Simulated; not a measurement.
WN2: equation of state with PBE

Crystal: WN2.

```
CELL_PARAMETERS angstrom
1.44500 0.83427 5.46667
-1.44500 0.83427 5.46667
0.00000 -1.66854 5.46667
ATOMIC_POSITIONS crystal
W 0.00000 0.00000 0.00000
N 0.82300 0.82300 0.82300
N 0.17700 0.17700 0.17700
```

```
Program             : unnamed code
Task                : equation of state
Functional          : PBE
Potentials or basis : built-in PAW
Cutoff              : 420 eV
Density cutoff      : 1680 eV
k mesh              : 11 × 11 × 11
Occupations         : fermi-dirac, width 0.05 eV
Spin                : no spin polarisation
```

```json
{"Equilibrium volume": "11.50 Å³/atom (rough: see the caveat)", "Bulk modulus at fixed shape and positions": "183 GPa (rough)"}
```

Energy against volume, from the lowest point:
```csv
volume (Å³/atom),energy (meV/atom)
12.390,0.00
12.653,21.61
12.917,47.40
13.180,76.99
13.444,109.88
13.708,145.80
13.971,184.36
```

All runs of the series together: 13 s on 2 threads of Intel(R) Xeon(R) 6975P-C (Granite Rapids), on a shared host.

Caveat: the minimum lies near or beyond the end of the volumes run; the cell was scaled at fixed shape and fractional positions, which overstates the stiffness of a crystal with free parameters, most of all of layers and chains. Spin-orbit coupling is left out, which matters for the levels of W.
